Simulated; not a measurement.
## CdTe: changes ranked by their effect on the pressure

```xyz
2
Lattice="0.0000 3.0666 3.0666 3.0666 0.0000 3.0666 3.0666 3.0666 0.0000" Properties=species:S:1:pos:R:3 pbc="T T T"
Cd    0.0000    0.0000    0.0000
Te    3.0666    3.0666    3.0666
```

Atom numbers follow the list: Cd1, Te2.

The conventional cell has a = 6.133 Å, b = 6.133 Å, c = 6.133 Å, α = 90.00°, β = 90.00°, γ = 90.00°. Around Cd (atom 1) lie 6 Te at 3.07 Å. Around Te (atom 2) lie 6 Cd at 3.07 Å.

Structure from Materials Project entry mp-2388 (possibly hypothetical), not relaxed further.

All numbers below come from DFT, r2SCAN, all-electron LAPW, scalar-relativistic.

Settings: a Γ-centred 10×10×10 k mesh, Fermi–Dirac smearing of 0.03 eV, basis error target 1 meV/atom, no spin polarisation.

Spin–orbit coupling is off unless a change turns it on.

In this reference run the pressure is -1.2 GPa (positive in compression). Each change below is made alone, on the same k mesh, with fractional coordinates held unless an atom is moved; x, y and z are the Cartesian axes.

(1) One change shifts the pressure by +0.1 GPa. Which?
A. volume scaled by 0.97
B. no relativity
C. functional pbesol
D. volume scaled by 1.03
E. functional pbe
F. z strained by +2 % at fixed volume

## Answers

(1) F. The others give: volume scaled by 0.97, +1.6 GPa; functional pbe, +1.1 GPa; no relativity, +1.9 GPa; functional pbesol, -1.9 GPa; volume scaled by 1.03, -1.3 GPa.

Run times: 7 timed runs behind this (inputs of 2 atoms) took 13 to 29 s of wall time each (median 15 s), on one thread of Arm Neoverse V2 (where recorded). Launch command of the longest: `dft run input.yaml --threads 1 --pin off --max-ram 2048MiB --backend cpu --events-out ev --progress --plain --runs-dir out`. Some hosts were shared, so the times are rough. The program was a development build.
